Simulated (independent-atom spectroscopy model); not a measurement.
**Electron backscattering and penetration of TbCuAs₂**

Material: TbCuAs₂, density 8.206 g/cm³ (from a cell in the Crystallography Open Database). Simulated by single-scattering Monte Carlo in a thick homogeneous target (6000 tracks per energy, so values carry statistical noise): Dirac partial-wave elastic cross sections of free atoms and continuous slowing down by the Joy-Luo formula, without straggling or secondary electrons. Tracks are followed down to 3 % of the beam energy or 100 eV, whichever is larger.

Beam tilt 60° from the normal.

```
beam (keV)  backscatter coefficient  mean exit energy / beam energy  depth holding 99 % of tracks (nm)  median deposition depth (nm)  radius holding 90 % of exits (nm)
         3                     0.52                            0.75                                 57                            13                                 33
         7                     0.55                            0.78                                200                            49                                120
        30                     0.57                            0.81                               2000                           540                               1200
```

Run: 0.94 s of CPU time on 1 thread of Intel(R) Xeon(R) Processor @ 2.60GHz (shared host), peak memory 0.87 GiB.
